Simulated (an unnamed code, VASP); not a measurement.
Si7Ge in VASP and in the unnamed code

Contents of INCAR:

```
PREC = Accurate ; ENCUT = 520
EDIFF = 1E-6 ; ISMEAR = 0
SIGMA = 0.1 ; LREAL = F
LASPH = T ; NELM = 100
ALGO = Normal ; ISIF = 2
LWAVE = F ; LCHARG = T
GGA = PE ; LELF = T
LVHAR = T ; NBANDS = 31
```

File KPOINTS:

```
regular mesh
0
Gamma
  4 4 4
```

File POSCAR:

```
Si7Ge
1.0
    5.4653949700      0.0000000000      0.0000000000
    0.0000000000      5.4653949700      0.0000000000
    0.0000000000      0.0000000000      5.4653949700
Si Ge
7 1
Direct
    0.2526152100      0.2526152100      0.2526152100
    0.0000000000      0.5000000000      0.5000000000
    0.5000000000      0.5000000000      0.0000000000
    0.5000000000      0.0000000000      0.5000000000
    0.7473847900      0.2526152100      0.7473847900
    0.7473847900      0.7473847900      0.2526152100
    0.2526152100      0.7473847900      0.7473847900
    0.0000000000      0.0000000000      0.0000000000
```

Input for the unnamed code:

```yaml
crystal:
  lattice:
    - [5.46539497, 0.0, 0.0]
    - [0.0, 5.46539497, 0.0]
    - [0.0, 0.0, 5.46539497]
  atoms:
    - { symbol: Si, position: [0.25261521, 0.25261521, 0.25261521] }
    - { symbol: Si, position: [0.0, 0.5, 0.5] }
    - { symbol: Si, position: [0.5, 0.5, 0.0] }
    - { symbol: Si, position: [0.5, 0.0, 0.5] }
    - { symbol: Si, position: [0.74738479, 0.25261521, 0.74738479] }
    - { symbol: Si, position: [0.74738479, 0.74738479, 0.25261521] }
    - { symbol: Si, position: [0.25261521, 0.74738479, 0.74738479] }
    - { symbol: Ge, position: [0.0, 0.0, 0.0] }
basis:
  ecutwfc: 420
kpoints:
  mp_grid: { grid: [4, 4, 4] }
hamiltonian:
  xc: pbe
scf:
  occupations: { method: gaussian, width: 0.1 }
  lower_state_search: "off"
output:
  forces: true
  stress: true
  eigenvalues: true
```

Alike in both runs: task single point; functional PBE; k mesh 4 × 4 × 4; occupations gaussian, width 0.1 eV; no spin polarisation.

|  | VASP | unnamed code |
| --- | --- | --- |
| version | VASP 6.6.1 | unnamed code |
| potentials or method | VASP PAW PBE potentials, release 64 (Si, Ge_d) | scalar-relativistic, plane waves, PAW |
| plane-wave cutoff (eV) | 520 | 420 |
| valence electrons in the cell | 42 | 42 |

```tsv
	VASP	unnamed code	unnamed code less VASP
gap on the k mesh at the Fermi level (eV)	0.40	0.39	-0.002
least direct gap on the mesh (eV)	0.40	0.39	-0.002
pressure (GPa)	1.6	1.7	+0.12
rms of the force components (eV/Å)	0.019	0.019	+0.0004
```

Atom by atom the forces differ by 0.000 eV/Å (rms over components).

A k mesh can miss the band edges. A hybrid or GW would open this gap; PBE tends to underestimate it.

Time and hardware:

|  | VASP | unnamed code |
| --- | --- | --- |
| wall time | not given | 5.2 s |
| run on | 1 core | 1 thread |
| processor | Intel Xeon 6975P-C (Granite Rapids) | Intel Xeon Platinum 8175M (Skylake/Cascade Lake) |
| launch command | `mpirun -np 1 vasp_std > vasp.out` | `dft run input.yaml --threads 1 --pin off --max-ram 2048MiB --backend cpu --events-out ev --progress --plain --runs-dir out` |

Each time is that of a single run on a shared host, so it is rough. A time includes anything else that the run computed. The unnamed code was a development build. These times show the scale of the cost.
